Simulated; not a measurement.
Computed with DFT PBE, scalar-relativistic, plane waves, PAW. Settings: cutoff 420 eV, Γ-centred meshes spaced at most about 0.3 Å⁻¹, and about 0.25 Å⁻¹ or finer for metals (2π included), Gaussian smearing. No spin polarisation.

These are static total energies at zero pressure.

Two relaxed structures of Ca2GeN2:

A.

```xyz
5
Lattice="-1.7824 6.1186 1.8691 1.7824 -6.1186 1.8691 1.7824 6.1186 -1.8691" Properties=species:S:1:pos:R:3 pbc="T T T"
Ca    0.0000    4.1739    0.0867
Ca    0.0000    8.0632    0.0867
Ge    0.0000    0.0000    0.4321
N     1.7824    4.3363    1.7531
N     1.7824   -4.3363    1.7531
```

B.

```xyz
40
Lattice="11.2367 0.0000 0.0000 0.0000 11.2367 0.0000 0.0000 0.0000 5.0504" Properties=species:S:1:pos:R:3 pbc="T T T"
Ca    5.8554    9.5520    2.5252
Ca    9.5520    5.3813    0.0000
Ca    1.6847    5.8554    0.0000
Ca    7.3030   10.9997    0.0000
Ca    4.7829    4.1229    0.0000
Ca    0.2370    7.3030    2.5252
Ca    3.9337    0.2370    0.0000
Ca    1.4955    0.8355    2.5252
Ca    9.7412   10.4012    2.5252
Ca   10.4012    1.4955    0.0000
Ca    0.8355    9.7412    0.0000
Ca    6.4538    7.1138    0.0000
Ca    7.1138    4.7829    2.5252
Ca    4.1229    6.4538    2.5252
Ca    5.3813    1.6847    2.5252
Ca   10.9997    3.9337    2.5252
Ge    2.7554    3.8670    2.5252
Ge    8.4813    7.3697    2.5252
Ge    7.3697    2.7554    0.0000
Ge    9.4853    8.3737    0.0000
Ge    8.3737    1.7514    2.5252
Ge    2.8630    9.4853    2.5252
Ge    1.7514    2.8630    0.0000
Ge    3.8670    8.4813    0.0000
N     1.8347    5.5259    2.5252
N     7.1438    4.6154    0.0000
N     4.0929    6.6213    0.0000
N     9.7113   10.2338    0.0000
N    10.2338    1.5254    2.5252
N     1.0029    9.7113    2.5252
N     1.5254    1.0029    0.0000
N     0.0925    3.7837    0.0000
N     3.7837   11.1442    2.5252
N     7.4530    0.0925    2.5252
N     4.6154    4.0929    2.5252
N    11.1442    7.4530    0.0000
N     5.5259    9.4020    0.0000
N     5.7108    1.8347    0.0000
N     9.4020    5.7108    2.5252
N     6.6213    7.1438    2.5252
```

Task: Which would you expect to be lower, and how large is the difference?

Result: B is lower, by 172 meV/atom. A has space group Imm2 (No. 44), 16.3 Å³/atom and a gap of 0.09 eV on its mesh; B has space group P4_2/mbc (No. 135), 15.9 Å³/atom and no gap. Counting N atoms around Ca and Ge (those within 1.25 times the shortest such distance or 1.15 times the sum of covalent radii, 1.27 where that leaves under three; a plus sign parts nearer from farther groups), A has Ca 3+2, Ge 2 and B has Ca 5, Ge 2. In A, Ca is surrounded by 3 N at 2.40–2.45 Å, 2 N at 2.74 Å and 2 Ge at 3.05 Å; Ge is surrounded by 2 N at 1.86 Å and 4 Ca at 3.05 Å; N has 1 Ge at 1.86 Å, 3 Ca at 2.40–2.45 Å and 2 Ca at 2.74 Å. In B, Ca on its first site has 5 N at 2.39–2.61 Å and 1 Ge at 2.99 Å; Ge has 2 N at 1.87–1.90 Å, 2 Ge at 2.90 Å, 2 Ca at 2.93–2.99 Å and 6 Ca at 3.25–3.41 Å; around N on its first site lie 1 Ge at 1.90 Å and 5 Ca at 2.39–2.61 Å; 2 more sites not described. Origin: A, invented; B, reached from a Materials Project cell.

Kohn–Sham gaps at this level usually fall short of measured ones. Cells relaxed within their symmetry can be saddle points.
